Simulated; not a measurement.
# NiS2 (Pa-3): equation of state

One table from this session's results is given with a row withheld; the runs are named, their logs left out.

Program: an electronic-structure code. Level of theory: DFT PBE+U (U_eff = 6.2 eV on Ni 3d), scalar-relativistic, plane waves, PAW. These are calculated values, not measurements.

## Starting point

Symmetry: Pbca, No. 61, orthorhombic system. The conventional cell has a = 5.826 Å, b = 5.832 Å, c = 5.828 Å, α = 90.00°, β = 90.00°, γ = 90.00°. Ni (site symmetry -1) is surrounded by 6 S at 2.46 to 2.47 Å. S (site symmetry 1) has 1 S at 2.09 Å and 3 Ni at 2.46 to 2.47 Å as nearest neighbours.

As a file:

```
Ni S
1.0
     5.83188    0.00000    0.00000
     0.00000    5.82850    0.00000
     0.00000    0.00000    5.82603
Ni S
4 8
Direct
  0.00000 0.00000 0.00000
  0.50000 0.00000 0.50000
  0.50000 0.50000 0.00000
  0.00000 0.50000 0.50000
  0.39685 0.39578 0.39727
  0.10315 0.60422 0.89727
  0.89685 0.10422 0.60273
  0.60315 0.89578 0.10273
  0.60315 0.60422 0.60273
  0.89685 0.39578 0.10273
  0.10315 0.89578 0.39727
  0.39685 0.10422 0.89727
```

An earlier run at PBE+U (U_eff = 6.2 eV on Ni 3d) left this cell at 16.503 Å³/atom and 0.00 GPa (4×4×4 mesh). The large moments point both ways and cancel.

Volume factors to run: 0.980, 1.020, 0.960, 1.040.

The first run:

File input.yaml:

```yaml
crystal:
  lattice:
    - [5.792736401, -4.9223e-06, 0.0]
    - [-4.9223e-06, 5.7893798262, 0.0]
    - [0.0, 0.0, 5.786929184]
  atoms:
    - { symbol: Ni, position: [0.0, 0.0, 0.0], spin: 1.67 }
    - { symbol: Ni, position: [0.5, 0.0, 0.5], spin: 1.67 }
    - { symbol: Ni, position: [0.5, 0.5, 0.0], spin: -1.67 }
    - { symbol: Ni, position: [0.0, 0.5, 0.5], spin: -1.67 }
    - { symbol: S, position: [0.396849518, 0.3957793463, 0.3972725799] }
    - { symbol: S, position: [0.103150482, 0.6042206537, 0.8972725799] }
    - { symbol: S, position: [0.8968495775, 0.1042205202, 0.6027272687] }
    - { symbol: S, position: [0.6031504225, 0.8957794798, 0.1027272687] }
    - { symbol: S, position: [0.603150482, 0.6042206537, 0.6027274201] }
    - { symbol: S, position: [0.896849518, 0.3957793463, 0.1027274201] }
    - { symbol: S, position: [0.1031504225, 0.8957794798, 0.3972727313] }
    - { symbol: S, position: [0.3968495775, 0.1042205202, 0.8972727313] }
basis:
  ecutwfc: 420
  ecutrho_ratio: 4
kpoints:
  mp_grid: { grid: [4, 4, 4] }
hamiltonian:
  xc: pbe
  hubbard:
    sites:
      - { species: Ni, l: d, u_eff: 6.2, starting_ns: start.occupation_matrices }
    ns_hold: { iters: 6 }
scf:
  occupations: { method: gaussian, width: 0.05 }
  lower_state_search: "off"
output:
  forces: true
  stress: true
  eigenvalues: true
  populations: true
magnetization:
  spin_polarized: true
relax:
  f_tol: 0.01
  max_steps: 40
  cell: { stress_tol: 0.1, fix: [volume] }
```

start.occupation_matrices holds the open shells' occupation matrices from the neighbouring geometry.

The run is started by

```
$ dft run input.yaml --threads 8 --pin off --max-ram 22528MiB --backend cpu --events-out ev --progress --plain --runs-dir out
```

Steps of the session up to this table: At 0.980 of the relaxed volume; Scaling the volume by 1.020; At 0.960 of the relaxed volume; At 1.040 of the relaxed volume.

One table of the session follows, with a row left open; its other results are not shown here.

| volume (Å³/atom) | energy (meV/atom) | pressure (GPa) | gap (eV) | moment of atom 1 (μB) |
| --- | --- | --- | --- | --- |
| 15.843 | 6.69 | 3.36 | 0.78 | 1.49 |
| 16.173 | 1.61 | 1.60 | 0.82 | 1.50 |
| 16.503 | 0.00 | 0.00 | 0.86 | 1.52 |
| 16.833 | ? | ? | ? | ? |
| 17.163 | 5.80 | -2.72 | 0.92 | 1.55 |

Estimate the missing values for volume (Å³/atom) = 16.833.

Worked estimate for «energy (meV/atom)». A straight line through the neighbours (16.503, 0.00) and (17.163, 5.80) gives 0.00 + (5.80 − 0.00) × (16.833 − 16.503) / (17.163 − 16.503) = 2.90; a parabola fitted to 3 rows on both sides gives 1.40.

The run gave: energy (meV/atom): 1.50; pressure (GPa): -1.43; gap (eV): 0.89; moment of atom 1 (μB): 1.54. In «energy (meV/atom)» the line misses by +1.40 and the parabola by -0.10.

volume (Å³/atom), energy (meV/atom) and a bar:
```
    15.84        6.7 ##############################
    16.17        1.6 #######
    16.50        0.0 
    16.83        1.5 #######
    17.16        5.8 ##########################
```

Limits of these values: Warnings in the runs' records: stability check not made.

Cost: 5 of the runs behind this (inputs of 12 atoms) needed 61 to 72 s of wall time each (median 70 s), on 8 threads of Arm Neoverse V1. The hosts were shared, and the program was a development build.
